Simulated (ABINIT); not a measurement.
SiC (Moissanite 3C), 2 atoms in the cell. The structure is cubic, space group F-43m (No. 216). The conventional cell has a = 4.358 Å, b = 4.358 Å, c = 4.358 Å, α = 90.00°, β = 90.00°, γ = 90.00°. Si (site symmetry -43m) has 4 C at 1.89 Å as nearest neighbours. Around C (site symmetry -43m) lie 4 Si at 1.89 Å. 

| Item | Value |
| --- | --- |
| Program | ABINIT 10.8.3 (patched build) |
| Task | single point |
| Functional | PBE |
| Potentials or basis | PseudoDojo NC SR PBE v0.4.1 standard |
| Cutoff | 1007 eV |
| k mesh | 8 × 8 × 8 |
| Occupations | fermi-dirac, width 0.05 eV |
| Spin | no spin polarisation |

Potentials or basis: PseudoDojo NC SR PBE v0.4.1 standard.

The run is started by

```console
$ abinit run.abi > log 2>&1
```

Hardware: 1 thread of Arm Neoverse V2, on a shared host.

Problem. Estimate the wall time of this run.

Solution. Wall time 7.5 s on 1 thread of Arm Neoverse V2, on a shared host, peak memory 0.06 GiB. Counts: scf iterations 9, mpi ranks 1, k points 29, bands 8, plane waves 1514.
